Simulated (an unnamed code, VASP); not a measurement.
# One calculation of Cr, two programs

```
Cr
1.0
    -1.40347    1.40347    1.40347
     1.40347   -1.40347    1.40347
     1.40347    1.40347   -1.40347
Cr
1
Direct
  0.00000 0.00000 0.00000
```

Alike in both runs: task single point; functional LDA; k mesh 22 × 22 × 22; occupations gaussian, width 0.05 eV; no spin polarisation.

|  | VASP | unnamed code |
| --- | --- | --- |
| version | VASP 6.6.1 | unnamed code |
| potentials or method | VASP PAW LDA potentials, release 64 (Cr_pv) | scalar-relativistic, plane waves, PAW |
| plane-wave cutoff (eV) | 520 | 420 |
| valence electrons in the cell | 12 | 14 |

The unnamed code gave:

- gap on the k mesh at the Fermi level (eV): none
- pressure (GPa): -5.7

Question: Which values does VASP return?

Answer: gap on the k mesh at the Fermi level (eV): none; pressure (GPa): -5.6.

A gap of «none» marks a metal or a gap that the smearing closes. The two sets of potentials don't hold the same shells in valence.

Caveats: the run has no spin polarisation. Spin polarisation is off, so any magnetic state and its effect on volume and gap are missing.

Time and hardware:

- unnamed code: 2.1 s of wall time on 1 thread of an Arm Neoverse V2, started by `dft run input.yaml --threads 1 --pin off --max-ram 2560MiB --backend cpu --events-out ev --progress --plain --runs-dir out`.

Each run was timed once on a shared host, so it is rough. A run may also have computed things that aren't shown. The unnamed code was a development build. These times show the scale of the cost.
